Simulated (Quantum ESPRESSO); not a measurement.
Runs of Quantum ESPRESSO 7.5 on Cr. It takes space group Im-3m (No. 229, cubic). The conventional cell has a = 2.969 Å, b = 2.969 Å, c = 2.969 Å, α = 90.00°, β = 90.00°, γ = 90.00°. Around Cr (site symmetry m-3m) lie 8 Cr at 2.57 Å. 

```csv
U,gap on the mesh (eV),pressure (GPa),moment (μB)
Cr d U = 4.0 eV,none,68.5,4.24
Cr d U = 6.0 eV,none,86.6,4.71
Cr d U = 8.0 eV,none,90.6,4.80
Cr d U = 2.0 eV,none,23.7,(a)
```

Alike in all rows: task Hubbard U by linear response; level PBE+U; potentials or basis GBRV 1.5 PBE; spin collinear, ferromagnetic start; cell as given; k mesh 8 × 8 × 8; cutoff (eV) 612; smearing fermi-dirac 0.05 eV; the mesh is coarse, so values aren't converged.

Question: Estimate the missing entries.

Answer: (a) 2.84.

Caveats: all runs use coarse meshes; the computed U isn't converged in cell size; the U is typed as a test and isn't derived for this compound; the pressure on the cell as given is tens of GPa (some runs).

A gap of «none» marks a metal or a gap under the smearing width.

Time and hardware: 4 timed runs behind this took 1.9 to 4.1 min of wall time each, on one thread of Arm Neoverse V1. The hosts were shared with other jobs.
